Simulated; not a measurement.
Below is a relaxed structure of SnS2. It was relaxed at this level from a Materials Project cell.

Method: DFT PBE, scalar-relativistic, plane waves, PAW. Cutoff 420 eV, Γ-centred mesh, Gaussian smearing, no spin polarisation.

```yaml
crystal:
  lattice:
    - [3.70248, 0.00000, 0.00000]
    - [-1.85124, 3.20644, 0.00000]
    - [0.00000, 0.00000, 13.97135]
  atoms:
    - { symbol: Sn, position: [0.33333, 0.66667, 0.62500] }
    - { symbol: Sn, position: [0.66667, 0.33333, 0.12500] }
    - { symbol: S, position: [0.66667, 0.33333, 0.73079] }
    - { symbol: S, position: [0.33333, 0.66667, 0.23079] }
    - { symbol: S, position: [0.00000, 0.00000, 0.01921] }
    - { symbol: S, position: [0.00000, 0.00000, 0.51921] }
```

Formation energies are uncorrected and refer to the elements' standard structures at the same level. The references include grey tin.

**Question.** Find its symmetry and describe it.

**Answer.** P6_3mc (No. 186). Conventional cell: a = 3.702 Å, c = 13.971 Å. Sn is surrounded by 6 S at 2.60 Å; S on its first site is surrounded by 3 Sn at 2.60 Å; S on its second site has 3 Sn at 2.60 Å.

**Question.** What is its formation energy per atom?

**Answer.** −0.384 eV/atom. It lies below the elements, which doesn't yet make it stable against other compounds or structures.

**Question.** Is it a metal?

**Answer.** No, the gap on the 12×12×2 mesh is 1.51 eV.

The last run used a 12×12×2 mesh (in the run's order of axes) for its 6-atom cell and Gaussian smearing of 0.02 eV. No dispersion correction is applied, so the spacing and binding between layers, chains or molecules are poorly described. Kohn–Sham gaps at this level usually fall short of measured ones. The reference form of S is held partly by dispersion forces, which this level lacks. A structure relaxed within its symmetry needn't be a true minimum.

Wall time of the runs with 6 atoms in the input, where recorded: PBE single point, 5 s; PBE cell relaxation (2 runs), 48 s to 5.8 min each. They ran on one thread of Intel Xeon at 2.7 GHz. Launch command: `dft run input.yaml --threads 1 --pin off --max-ram 2560MiB --backend cpu --events-out ev --progress --plain --runs-dir out`. The times give a sense of scale, and aren't a controlled comparison. The hosts were shared with other jobs. The program was a development build.
